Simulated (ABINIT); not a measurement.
# AgPd (R-3m) in ABINIT: reference runs

Aim: a first look at AgPd with PBE, on the cell as given.

Program: ABINIT 10.8.3 (patched build). These are calculated values, not measurements. Logs are shortened: lines on timing, memory, paths and dates and some standing lists are left out, and cuts for length are marked. The log counts tension as positive stress, the text compression.

## 1. The crystal as given

It takes space group R-3m (No. 166, trigonal). Conventional cell: a = 2.824 Å, b = 2.824 Å, c = 13.903 Å, α = 90.00°, β = 90.00°, γ = 120.00°. Around Ag (site symmetry -3m) lie 6 Ag at 2.82 Å and 6 Pd at 2.83 Å. Pd (site symmetry -3m) is surrounded by 6 Pd at 2.82 Å and 6 Ag at 2.83 Å.

The cell comes from a database or a generator and needn't be the stable form of this composition.

## 2. Single point, PBE

Contents of run.abi:

```
# Pseudopotentials
pp_dirpath "./"
pseudos "Ag.GGA_PBE-JTH.xml, Pd.GGA_PBE-JTH.xml"

# Structure
structure "poscar:POSCAR"
natom 2

# Plane-wave basis
ecut 22.0
pawecutdg 44.0
pawxcdev 0

# k points
kptopt 1
ngkpt 11 11 11
nshiftk 1
shiftk 0.0 0.0 0.0

# Exchange and correlation
ixc 11

# Bands and occupations
nband 19
occopt 3
tsmear 0.05 eV

# SCF cycle
nstep 100
tolvrs 1.0e-9

# Output
iomode 3
prtwf 0
prtden 0
prteig 0
prtebands 0
enunit 2
```

Contents of POSCAR:

```
AgPd
1.0
    1.4119428162      0.8151855650      4.6343553347
   -1.4119428162      0.8151855650      4.6343553347
    0.0000000000     -1.6303711300      4.6343553347
Ag Pd
1 1
Direct
    0.0000000000      0.0000000000      0.0000000000  Ag
    0.5000000000      0.5000000000      0.5000000000  Pd
```

Potentials or basis: JTH PAW PBE v2.0.

Launch:

```bash
$ abinit run.abi > log 2>&1
```

run.abo:

```text
.Version 10.8.3 of ABINIT
 Symmetries : space group R-3 m (#166); Bravais hR (rhombohedral)
================================================================================
 Values of the parameters that define the memory need of the present run
     intxc =       0    ionmov =       0      iscf =      17    lmnmax =      18
     lnmax =       6     mgfft =      40  mpssoang =       3    mqgrid =    3001
     natom =       2  nloc_mem =       2    nspden =       1   nspinor =       1
    nsppol =       1      nsym =      12    n1xccc =       1    ntypat =       2
    occopt =       3   xclevel =       2
       mpw =        1078          nfft =       64000          nkpt =         146
 PAW method is used; the additional fine FFT grid is defined by:
   mgfftf=        60    nfftf =    216000
================================================================================
================================================================================

--------------------------------------------------------------------------------
------------- Echo of variables that govern the present computation ------------
--------------------------------------------------------------------------------
 -outvars: echo values of preprocessed input variables --------
            acell      1.0000000000E+00  1.0000000000E+00  1.0000000000E+00 Bohr
              amu      1.07868200E+02  1.06420000E+02
             ecut      2.20000000E+01 Hartree
           enunit           2
                       outvar_i_n : Printing only first  50 k-points.
              ixc          11
                       outvar_i_n : Printing only first  50 k-points.
         kptrlatt       11    0    0      0   11    0      0    0   11
          kptrlen      5.87000750E+01
            natom           2
            nband          19
            ngfft          40      40      40
          ngfftdg          60      60      60
             nkpt         146
            nstep         100
             nsym          12
           ntypat           2
                       prtocc : prtvol=0, do not print more k-points.
           occopt           3
        pawecutdg      4.40000000E+01 Hartree
         pawxcdev           0
           prtden           0
        prtebands           0
           prteig           0
            prtwf           0
            rprim      2.6681852281E+00  1.5404774596E+00  8.7576623527E+00
                      -2.6681852281E+00  1.5404774596E+00  8.7576623527E+00
                       0.0000000000E+00 -3.0809549193E+00  8.7576623527E+00
          spgroup         166
           tolvrs      1.00000000E-09
           tsmear      1.83746611E-03 Hartree
            typat      1  2
           useylm           1
                       outvars : Printing only first  50 k-points.
           xangst      0.0000000000E+00  0.0000000000E+00  0.0000000000E+00
                       3.9122373451E-17 -2.6997166290E-17  6.9515330020E+00
            xcart      0.0000000000E+00  0.0000000000E+00  0.0000000000E+00
[... 158 lines left out ...]
    1     -0.00000000000000    -0.00000000000000    -0.00000000000000
    2     -0.00000000000000    -0.00000000000000    -0.00000000000000
 frms,max,avg= 0.0000000E+00 0.0000000E+00   0.000E+00  0.000E+00  0.000E+00 e/A
 length scales=  1.000000000000  1.000000000000  1.000000000000 bohr
              =  0.529177210544  0.529177210544  0.529177210544 angstroms
 Fermi (or HOMO) energy (hartree) =   0.25955   Average Vxc (hartree)=  -0.45527
 Eigenvalues (hartree) for nkpt= 146  k points:
 kpt#   1, nband= 19, wtk=  0.00075, kpt=  0.0000  0.0000  0.0000 (reduced coord)
  -2.81576   -1.55443   -1.55311   -1.55311   -0.00319    0.05246    0.10222    0.10222
   0.13424    0.13424    0.14396    0.19133    0.19133    0.24166    0.24166    0.28207
   0.46733    0.86657    0.89491
      occupation numbers for kpt#   1
   2.00000    2.00000    2.00000    2.00000    2.00000    2.00000    2.00000    2.00000
   2.00000    2.00000    2.00000    2.00000    2.00000    1.99988    1.99988    0.00001
   0.00000    0.00000    0.00000
 prteigrs : prtvol=0 or 1, do not print more k-points.

 Fermi (or HOMO) energy (eV) =   7.06259   Average Vxc (eV)= -12.38854
 Eigenvalues (   eV  ) for nkpt= 146  k points:
 kpt#   1, nband= 19, wtk=  0.00075, kpt=  0.0000  0.0000  0.0000 (reduced coord)
 -76.62064  -42.29828  -42.26220  -42.26220   -0.08673    1.42741    2.78166    2.78166
   3.65294    3.65294    3.91725    5.20648    5.20648    6.57595    6.57595    7.67553
  12.71660   23.58066   24.35167
 prteigrs : prtvol=0 or 1, do not print more k-points.

--- !EnergyTerms
iteration_state     : {dtset: 1, }
comment             : Components of total free energy in Hartree
kinetic             :  2.33390429177576E+01
hartree             :  2.51490240357290E+01
xc                  : -1.65263956024123E+01
Ewald energy        : -1.30324495833822E+02
psp_core            :  1.15440993216935E+01
local_psp           : -7.58593879786601E+01
PAW spherical_terms : -4.36644106260932E+00
internal            : -1.67044554202323E+02
'-kT*entropy'       : -2.63272852853508E-04
total_energy        : -1.67044817475176E+02
total_energy_eV     : -4.54552104870641E+03
...

--- !EnergyTermsDC
iteration_state     : {dtset: 1, }
comment             : '"Double-counting" decomposition of free energy'
band_energy         : -1.19004078744553E+01
Ewald energy        : -1.30324495833822E+02
psp_core            :  1.15440993216935E+01
xc_dc               : -3.28828763581181E+01
PAW spherical_terms : -3.48086481676924E+00
internal            : -1.67044545561471E+02
'-kT*entropy'       : -2.63272852853508E-04
total_energy_dc     : -1.67044808834324E+02
total_energy_dc_eV  : -4.54552081357684E+03
...

--- !EnergyTermsWithPAWCore
iteration_state     : {dtset: 1, }
comment             : 'Components of total free energy, including PAW core contributions'
Total energy        : -1.03621657310349E+04
Total energy DC     : -1.03621657223940E+04
Total energy (eV)   : -2.81968894052058E+05
Total energy DC (eV): -2.81968893816928E+05
...

 Cartesian components of stress tensor (hartree/bohr^3)
  sigma(1 1)= -1.16761670E-04  sigma(3 2)=  0.00000000E+00
  sigma(2 2)= -1.16761669E-04  sigma(3 1)=  0.00000000E+00
  sigma(3 3)= -1.11578286E-04  sigma(2 1)=  0.00000000E+00

-Cartesian components of stress tensor (GPa)         [Pressure=  3.3844E+00 GPa]
- sigma(1 1)= -3.43524695E+00  sigma(3 2)=  0.00000000E+00
- sigma(2 2)= -3.43524689E+00  sigma(3 1)=  0.00000000E+00
- sigma(3 3)= -3.28274652E+00  sigma(2 1)=  0.00000000E+00

== END DATASET(S) ==============================================================
================================================================================

 -outvars: echo values of variables after computation  --------
            acell      1.0000000000E+00  1.0000000000E+00  1.0000000000E+00 Bohr
           etotal     -1.6704480883E+02
            fcart     -0.0000000000E+00 -0.0000000000E+00 -0.0000000000E+00
                      -0.0000000000E+00 -0.0000000000E+00 -0.0000000000E+00
            rprim      2.6681852281E+00  1.5404774596E+00  8.7576623527E+00
                      -2.6681852281E+00  1.5404774596E+00  8.7576623527E+00
                       0.0000000000E+00 -3.0809549193E+00  8.7576623527E+00
           strten     -1.1676167047E-04 -1.1676166871E-04 -1.1157828618E-04
                       0.0000000000E+00  0.0000000000E+00  0.0000000000E+00
           xangst      0.0000000000E+00  0.0000000000E+00  0.0000000000E+00
                       3.9122373451E-17 -2.6997166290E-17  6.9515330020E+00
             xred      0.0000000000E+00  0.0000000000E+00  0.0000000000E+00
                       5.0000000000E-01  5.0000000000E-01  5.0000000000E-01
 Calculation completed.
```

It took 6.8 min on 1 thread of Arm Neoverse V1, shared host; peak memory 0.3 GiB.

What came out:

| Property | Result |
| --- | --- |
| Free energy | -4545.5208 eV |
| Pressure | 3.4 GPa |
| Band gap on the k mesh | none (metal or under the smearing width) |
| Valence electrons inside the program's atomic spheres | Ag 9.86; Pd 16.86 |
